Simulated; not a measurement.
The system is SiO2 (Cristobalite).

```
Si O
1.0
     4.98200    0.00000    0.00000
     0.00000    4.98200    0.00000
     0.00000    0.00000    6.96300
Si O
4 8
Direct
  0.79897 0.20103 0.75000
  0.70103 0.70103 0.50000
  0.20103 0.79897 0.25000
  0.29897 0.29897 0.00000
  0.10347 0.23989 0.82187
  0.26011 0.60347 0.07187
  0.89653 0.76011 0.32187
  0.73989 0.39653 0.57187
  0.60347 0.26011 0.92813
  0.76011 0.89653 0.67813
  0.39653 0.73989 0.42813
  0.23989 0.10347 0.17813
```

Base run:

* Program: an electronic-structure code
* Functional: r2SCAN
* Potentials or basis: built-in PAW
* Cutoff: 500 eV (not typed: the program's choice for these potentials)
* k mesh: 6 × 6 × 4
* Occupations: fermi-dirac, width 0.05 eV
* Spin: no spin polarisation

Its results: band gap on the k mesh 6.37 eV, direct; pressure 1.7 GPa; largest force 0.183 eV/Å.

**Question.** The run is repeated on the same cell with these changes: functional from r2SCAN to LDA; cutoff from 500 eV (not typed: the program's choice for these potentials) to 420 eV (not typed: the program's choice for these potentials). What comes out?

**Answer.** Band gap on the k mesh 5.52 eV, direct; pressure 0.0 GPa; largest force 0.152 eV/Å.

r2SCAN gives the wider gap, since meta-GGAs in the generalised Kohn-Sham scheme recover part of the derivative discontinuity.

Caveats: the cell was measured hot, at 340 K; the PAW data sets come from PBE, with cores solved anew for the run's functional, which leaves a small shift of forces and pressure.

Wall-clock times with 12 atoms in the input: LDA band structure, 47 s; r2SCAN band structure, 49 s. They ran on 4 threads of Arm Neoverse V1. Launch command: `dft run input.yaml --threads 4 --pin off --max-ram 11264MiB --backend cpu --events-out ev --progress --plain --runs-dir out`. This isn't a like-for-like benchmark. The hosts were shared, and the program was a development build.
